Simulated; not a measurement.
# Electric field gradients in Ca2Ta2O7

The cell is a COD entry whose atoms were relaxed with PBE, the cell held.

Space group Fd-3m:1 (No. 227); a = 10.3700 Å.

| site | Wyckoff | site symmetry | x | y | z |
| --- | --- | --- | --- | --- | --- |
| Ca | 16c | .-3m | 0.6250 | 0.6250 | 0.1250 |
| Ta | 16d | .-3m | 0.1250 | 0.1250 | 0.6250 |
| O9 | 8a | -43m | 0.5000 | 0.5000 | 0.0000 |
| O11 | 48f | 2.mm | 0.1945 | 0.5000 | 0.0000 |

One atom of each set is listed; the run and its k-mesh use a cell of 22 atoms with edges of 7.33, 7.33, 7.33 Å.

Level of theory: DFT, PBE, plane waves and PAW, scalar-relativistic, 420 eV cutoff, Γ-centred 4×4×4 k-points, Fermi–Dirac smearing 0.02 eV.

V_zz is the principal component of the electric field gradient with the largest magnitude, η = (V_xx − V_yy)/V_zz and C_Q = eQV_zz/h. ν_Q = 3|C_Q|/[2I(2I − 1)].

⁴³Ca: I = 7/2, Q = -40.80 mb; Ta-181: I = 7/2, Q = 3170 mb; ¹⁷O: I = 5/2, Q = -25.58 mb. Q values from Pyykkö, Mol. Phys. 116, 1328 (2018).

Problem. Which values are expected at the nuclei?

Solution. 

```
site  atoms                                      first shell  C_Q (MHz)     η  ν_Q (MHz)
  Ca      4                               8 O at 2.25–2.62 Å       8.90  0.00      0.635
  Ta      4                                    6 O at 1.97 Å        808  0.00       57.7
  O9      2                                   4 Ca at 2.25 Å          0     –          0
 O11     12  2 Ta at 1.97 Å, angle 137°; also 2 Ca at 2.62 Å      0.410  0.52      0.062
```

An axis of threefold or higher order runs through Ca and Ta, so V_zz lies along it and η is zero. O9 sits on a cubic site, where every gradient vanishes. At O11 V_zz stands upright on the plane of its two bonds (within 1°).

At this cell the PBE pressure is 7 GPa, so with PBE the cell would grow if it were relaxed. Without spin–orbit coupling the gradients at and beside Ta can be off by some per cent, at some sites by more. With these PAW files V_zz is typically within 2 to 3 % of all-electron values, but misses above 10 % occur on Ta.

Cost: the run behind this (22 atoms in its input) took 30 s of wall time on one thread of Intel Xeon 6975P-C (Granite Rapids), with a peak memory of 0.71 GiB. Command: `dft run input.yaml --threads 1 --pin off --max-ram 3072MiB --backend cpu --events-out ev --progress --plain --runs-dir out`. The host was shared, and the program was a development build.
